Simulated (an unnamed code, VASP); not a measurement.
# One cell, several codes and potentials: PbSO3

System: PbSO$_{3}$ (parent space group No. 11, strained and rattled), 10 atoms in the cell.

```
Pb S O
1.0
     4.33824    0.05697   -0.04510
     0.06744    5.21640    0.01642
    -1.78648   -0.00372    6.08929
Pb S O
2 2 6
Direct
  0.11642 0.09445 0.35108
  0.82976 0.60080 0.78471
  0.55740 0.59916 0.22962
  0.38887 0.07559 0.88446
  0.20063 0.60409 0.20357
  0.73419 0.09283 0.91543
  0.65825 0.37806 0.38821
  0.26001 0.87211 0.74046
  0.25811 0.32917 0.73589
  0.67917 0.81595 0.38468
```

All runs use PBE; k-mesh 3×2×2 Γ-centred; Fermi–Dirac smearing of 0.15 eV; no spin polarisation; no spin–orbit coupling. VASP pressures are printed at a fixed basis; the unnamed code's pressures include its basis correction.

| run | pressure (GPa) | Fy on S4 (eV/Å) |
| --- | --- | --- |
| unnamed-code PAW hard set, 700 eV | 17.53 | 6.219 |
| VASP, Pb_d/S/O, 400 eV | 12.27 | 5.887 |
| VASP, Pb_d/S/O, 520 eV | 16.41 | 5.868 |
| VASP, Pb_d_GW/S_GW/O_h_GW, 1000 eV | 17.99 | 6.245 |
| unnamed-code norm-conserving, 1240 eV | 17.61 | 6.201 |
| unnamed code hand-made PAW, 930 eV | 17.60 | 6.217 |

(1) What does the all-electron calculation give for these quantities?

Answers

(1) Unnamed-code all-electron LAPW, inner shells by Dirac's equation: pressure 17.58 GPa, Fy on S4 6.214 eV/Å. All forces:

```json
{"atom": "Pb1", "Fx (eV/Å)": "0.259", "Fy (eV/Å)": "0.357", "Fz (eV/Å)": "-0.392"}
{"atom": "Pb2", "Fx (eV/Å)": "-0.359", "Fy (eV/Å)": "-0.784", "Fz (eV/Å)": "0.087"}
{"atom": "S3", "Fx (eV/Å)": "-0.046", "Fy (eV/Å)": "-0.432", "Fz (eV/Å)": "-0.817"}
{"atom": "S4", "Fx (eV/Å)": "-2.624", "Fy (eV/Å)": "6.214", "Fz (eV/Å)": "4.038"}
{"atom": "O5", "Fx (eV/Å)": "-1.720", "Fy (eV/Å)": "0.388", "Fz (eV/Å)": "-1.113"}
{"atom": "O6", "Fx (eV/Å)": "3.537", "Fy (eV/Å)": "-0.226", "Fz (eV/Å)": "0.370"}
{"atom": "O7", "Fx (eV/Å)": "0.986", "Fy (eV/Å)": "-2.404", "Fz (eV/Å)": "0.858"}
{"atom": "O8", "Fx (eV/Å)": "-0.775", "Fy (eV/Å)": "-4.598", "Fz (eV/Å)": "-4.177"}
{"atom": "O9", "Fx (eV/Å)": "0.221", "Fy (eV/Å)": "-0.799", "Fz (eV/Å)": "0.153"}
{"atom": "O10", "Fx (eV/Å)": "0.521", "Fy (eV/Å)": "2.285", "Fz (eV/Å)": "0.993"}
```

The k-mesh is coarse, so these values belong to this mesh and can lie far from the converged ones. Spin–orbit coupling is left out, which matters for 6p elements such as Tl, Pb and Bi. At or near VASP's default cutoff a basis error can pull the printed pressure down, by about 1 GPa or less for soft potentials and by 10 GPa or more for hard ones such as O, N and F, so even its sign can be wrong (VASP, Pb_d/S/O, 400 eV).
